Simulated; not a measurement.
EuGe3Ir:

```
Ir Eu Ge
1.0
    -2.23615    2.23615    5.06737
     2.23615   -2.23615    5.06737
     2.23615    2.23615   -5.06737
Ir Eu Ge
1 1 3
Direct
  0.34772 0.34772 0.00000
  0.00035 0.00035 0.00000
  0.58438 0.58438 0.00000
  0.74508 0.24508 0.50000
  0.24508 0.74508 0.50000
```

The cell is a database's computed one.

Base run:

```yaml
Program: an electronic-structure code
Functional: PBEsol
Potentials_or_basis: built-in PAW
Cutoff: 420 eV
Density_cutoff: 1680 eV
k_mesh: 6 × 6 × 6
Occupations: fermi-dirac, width 0.05 eV
Spin: non-collinear spin, ferromagnetic start, spin-orbit coupling
Starting_moments: "[[0.424, 0.424, 0.0], [4.95, 4.95, 0.0], [0.0, 0.0, 0.0], [0.0, 0.0, 0.0], [0.0, 0.0, 0.0]] μB"
```

Its results: band gap on the k mesh none (metal or under the smearing width); pressure -4.9 GPa; net moment 6.69 μB per cell; largest force 0.167 eV/Å.

Q: The run is repeated on the same cell with these changes: functional from PBEsol to LDA. What comes out?

A: Band gap on the k mesh none (metal or under the smearing width); pressure -7.5 GPa; net moment 6.69 μB per cell; largest force 0.187 eV/Å.

LDA binds more tightly than PBEsol, so the same cell stands under less pressure.

Caveats: without U or exact exchange the f levels are misplaced, which can close gaps and shift moments and volumes; the PAW data sets come from PBE, with cores solved anew for the run's functional, which leaves a small shift of forces and pressure.

Not every run made on this cell is shown here.

Wall time of the runs with 5 atoms in the input: PBEsol band structure with spin-orbit coupling, 4.2 min on 2 threads of Intel Xeon Platinum 8488C (Sapphire Rapids); LDA band structure with spin-orbit coupling, 4.8 min on 2 threads of Intel Xeon 6975P-C (Granite Rapids). The times give a sense of scale, and aren't a controlled comparison. The hosts were shared, and the program was a development build.
